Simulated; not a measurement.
Runs of the program on Si. Symmetry: I4/mmm, No. 139, tetragonal system. Conventional cell: a = 6.651 Å, b = 6.651 Å, c = 3.845 Å, α = 90.00°, β = 90.00°, γ = 90.00°. Si (site symmetry m2m) is surrounded by 4 Si at 2.34 to 2.38 Å. This isn't the form of Si at room conditions, which is diamond.

| task | level | cutoff (eV) | basis error allowed | gap on the mesh (eV) | pressure (GPa) | V0 of scaled cells (Å³/atom) | B0 (GPa) |
| --- | --- | --- | --- | --- | --- | --- | --- |
| equation of state | LDA | - | 0.002 eV/atom | - | - | (c) | 89 |
| equation of state | r2SCAN | - | 0.002 eV/atom | - | - | (a) | 89 |
| band structure | r2SCAN | 199 | 0.002 eV/atom | (b) | 0.1 | - | - |
| band structure | LDA | 200 | 0.002 eV/atom | 0.15 | -1.9 | - | - |
| equation of state | PBEsol | - | 0.001 eV/atom | - | - | 21.16 | 86 |

Alike in all rows: potentials or basis all-electron LAPW, scalar-relativistic; no spin polarisation; cell as given; k mesh 8 × 8 × 8; smearing fermi-dirac 0.05 eV.

Q: Estimate the missing entries.

A: (a) 21.28; (b) 0.44; (c) 20.79.

Caveats: the cell was scaled at fixed shape and fractional positions, which overstates the stiffness of a crystal with free parameters, most of all of layers and chains (some runs).

A k mesh can miss the band edges.

Not every run made on this cell is shown here.

Wall-clock times with 4 atoms in the input: LDA band structure, 12 s; r2SCAN band structure, 14 s; PBEsol equation of state, 45 s; LDA equation of state, 61 s; r2SCAN equation of state, 72 s. They ran on 2 threads of Arm Neoverse V2 or Intel Xeon 6975P-C (Granite Rapids). The times give a sense of scale, and aren't a controlled comparison. The hosts were shared with other jobs. The program was a development build.
